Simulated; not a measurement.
Convergence test, HgO₂

Computed with an electronic-structure code, DFT PBE, scalar-relativistic, plane waves, PAW.

```
CELL_PARAMETERS angstrom
2.23135 -2.72057 0.00098
2.21909 2.71053 0.00898
-1.10139 0.00739 3.35793
ATOMIC_POSITIONS crystal
Hg 0.03901 0.01677 0.98937
O 0.50791 0.47516 0.29337
O 0.52637 0.53747 0.72321
```

```
plane-wave cutoff : 420 eV
occupation rule   : Gaussian smearing, 0.02 eV
spin treatment    : unpolarised
```

The atoms are held and the k-point mesh is swept. Energies are extrapolated to zero smearing and count from the reference run, 8×8×8. The cell was strained and its atoms displaced at random, so that forces don't vanish. The meshes are Γ-centred. Spin–orbit coupling is left out. Pressure is positive in compression.

```csv
mesh,ΔE (meV/atom),P (GPa),largest change of a force component (eV/Å),gap on mesh (eV),irreducible points
1×1×1,-918,-3.01,1.299,0.860,1
2×2×2,109,11.93,1.124,0.872,8
4×4×4,3.28,10.66,0.133,0.424,36
6×6×6,0.26,10.62,0.013,0.317,112
8×8×8,0.00,10.62,0.000,0.259,260
```

Cost: 5 timed runs behind this (PBE single point; inputs of 3 atoms) needed 0.29 to 7.1 s of wall time each (median 1.1 s), on 2 threads (processor not recorded). The program was a development build.
